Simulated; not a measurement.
All cells below were computed with r2SCAN (plane-wave PAW, no spin polarisation, atoms fixed as given).

Task: Which of them gave these results: no gap, pressure -1.4 GPa, largest force 0.00 eV/Å, largest positive Bader charge +1.49 e?
A.
SbPbClO2 (500 eV, 5×5×5 mesh on the cell that ran, as a rule the primitive one, fermi-dirac 0.1 eV)
```cif
data_structure
_symmetry_space_group_name_H-M 'Cmcm'
_symmetry_Int_Tables_number 63
_cell_length_a 5.5644
_cell_length_b 12.1605
_cell_length_c 5.4104
_cell_angle_alpha 90.000
_cell_angle_beta 90.000
_cell_angle_gamma 90.000
_cell_volume 366.10
loop_
_atom_site_label
_atom_site_type_symbol
_atom_site_symmetry_multiplicity
_atom_site_Wyckoff_symbol
_atom_site_fract_x
_atom_site_fract_y
_atom_site_fract_z
_atom_site_occupancy
Pb1 Pb 4 c 0.50000 0.88120 0.75000 1
Sb1 Sb 4 c 0.50000 0.57950 0.75000 1
O1 O 8 e 0.21830 0.00000 0.50000 1
Cl1 Cl 4 c 0.00000 0.74580 0.75000 1
```
B.
BaAg2SnSe4 (500 eV, 5×5×5 mesh on the cell that ran, as a rule the primitive one, fermi-dirac 0.1 eV)
Space group I222 (No. 23). a = 7.198 Å, b = 7.586 Å, c = 8.434 Å, α = 90.00°, β = 90.00°, γ = 90.00°
```csv
atom,site,symmetry,x,y,z
Ba,2a,222,0.0000,0.0000,0.0000
Sn,2c,222,0.0000,0.0000,0.5000
Ag,4j,..2,0.0000,0.5000,0.1927
Se,8k,1,0.2051,0.1959,0.3280
```
C.
LaO (500 eV, 11×11×11 mesh on the cell that ran, as a rule the primitive one, fermi-dirac 0.1 eV)
```
La O
1.0
     0.00000    2.58425    2.58425
     2.58425    0.00000    2.58425
     2.58425    2.58425    0.00000
La O
1 1
Direct
  0.00000 0.00000 0.00000
  0.50000 0.50000 0.50000
```

Result: C. The others gave SbPbClO2: gap 2.31 eV, 4.0 GPa; BaAg2SnSe4: gap 0.50 eV, -0.6 GPa.

Origins: SbPbClO2, a database entry at a rescaled volume; BaAg2SnSe4, a database entry at a rescaled volume; LaO, a known structure type with other elements, at an estimated volume. Caveats for one or more cells: no spin-orbit coupling, which can shift this gap by tenths of an eV; many states at the Fermi level without spin polarisation, so a magnetic state may lie lower.

Timing: 3 timed runs behind this (inputs of 2 to 10 atoms) needed 8.9 s to 2.4 min of wall time each, on one thread (processor not recorded). The program was a development build.
